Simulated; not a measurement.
## BeS under compression and expansion

```
CELL_PARAMETERS angstrom
0.00000 2.43515 2.43515
2.43515 0.00000 2.43515
2.43515 2.43515 0.00000
ATOMIC_POSITIONS crystal
Be 0.00000 0.00000 0.00000
S 0.25000 0.25000 0.25000
```

Structure from Materials Project entry mp-422 (possibly hypothetical), not relaxed further.

Levels of theory: DFT, r2SCAN, all-electron LAPW, scalar-relativistic; DFT, r2SCAN, PAW with the program's default frozen-core files, scalar-relativistic.

For LAPW: a Γ-centred 8×8×8 k mesh, Fermi–Dirac smearing of 0.03 eV, basis error target 0.5 meV/atom, no spin polarisation. PAW takes a cutoff of 500 eV at this cell (files made with PBE, cores remade for this functional). The runs share mesh, smearing and spin set-up. Plane-wave (PAW) pressures include the program's estimate of the Pulay term.

The cell above is scaled evenly, with fractional coordinates and shape held.

| V/V(cell) | V (Å³/atom) | P, LAPW (GPa) | P, PAW (GPa) | gap on the k mesh, LAPW (eV) | free energy over the lowest listed, PAW (meV/atom) |
| --- | --- | --- | --- | --- | --- |
| 0.9405 | 13.581 | ? | ? | ? | ? |
| 0.9800 | 14.152 | 1.98 | 1.94 | 3.55 | 1.6 |
| 1.0000 | 14.440 | -0.06 | -0.10 | 3.59 | 0.0 |
| 1.0200 | 14.729 | -1.91 | -1.95 | 3.63 | 1.9 |
| 1.0600 | 15.307 | -5.13 | -5.17 | 3.71 | 14.9 |

(1) Fill in the row V/V(cell) = 0.9405.

(2) What do Birch–Murnaghan fits to the pressures give?

Results:

(1) P, LAPW (GPa) = 6.62, P, PAW (GPa) = 6.58, gap on the k mesh, LAPW (eV) = 3.45, free energy over the lowest listed, PAW (meV/atom) = 16.5.

(2) LAPW: V0 = 14.43 Å³/atom, B0 = 97 GPa, B0′ = 3.7; PAW: V0 = 14.43 Å³/atom, B0 = 97 GPa, B0′ = 3.8.

Time and hardware: 10 timed runs behind this (inputs of 2 atoms) needed 4 to 24 s of wall time each (median 7 s), on one thread (processor not recorded). The program was a development build.
